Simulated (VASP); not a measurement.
A run of VASP 6.6.1:

Contents of run.py:

```python
from ase.calculators.vasp import Vasp
from ase.dft.bandgap import bandgap
from ase.spacegroup import crystal

atoms = crystal(
    ['In', 'Ga', 'P', 'P'],
    basis=[[0.3333333333, 0.6666666667, 0.1669136667], [0.0, 0.0, 0.000219], [0.3333333333, 0.6666666667, 0.2966246667], [0.0, 0.0, 0.119575]],
    spacegroup=160,
    setting=1,
    cellpar=[4.05474353, 4.05474353, 19.90302832, 90.0, 90.0, 120.0],
    primitive_cell=True,
)
calc = Vasp(
    directory='calc',
    xc='vdw-df2',
    pp='PBE',
    setups='recommended',
    prec='Accurate',
    encut=520,
    ediff=1e-07,
    ismear=0,
    sigma=0.1,
    lreal=False,
    lasph=True,
    nelm=80,
    algo='Normal',
    isif=2,
    lwave=False,
    lcharg=False,
    kpts=[8, 8, 8],
    gamma=True,
    nbands=26,
)
atoms.calc = calc

print('energy (eV):', atoms.get_potential_energy())
print('free energy (eV):', atoms.get_potential_energy(force_consistent=True))
print('forces (eV/A):')
print(atoms.get_forces())
print('stress (eV/A^3, Voigt):', atoms.get_stress())
print('Fermi level (eV):', calc.get_fermi_level())
gap, top, bottom = bandgap(calc)
print('band gap (eV):', gap, 'from (spin, k, band)', top, 'to', bottom)
```

Potentials or basis: VASP PAW PBE potentials, release 64 (In_d, P, Ga_d).

Command:

```sh
$ python run.py
```

Hardware: 1 thread of AMD EPYC 7R43 64-Core Processor (Zen 3), with other jobs on the host.

Task: Estimate the wall time of this run.

Result: Wall time 11 min on 1 thread of AMD EPYC 7R43 64-Core Processor (Zen 3) (shared host), peak memory 1.1 GiB. Counts: scf iterations 15, k points 65.
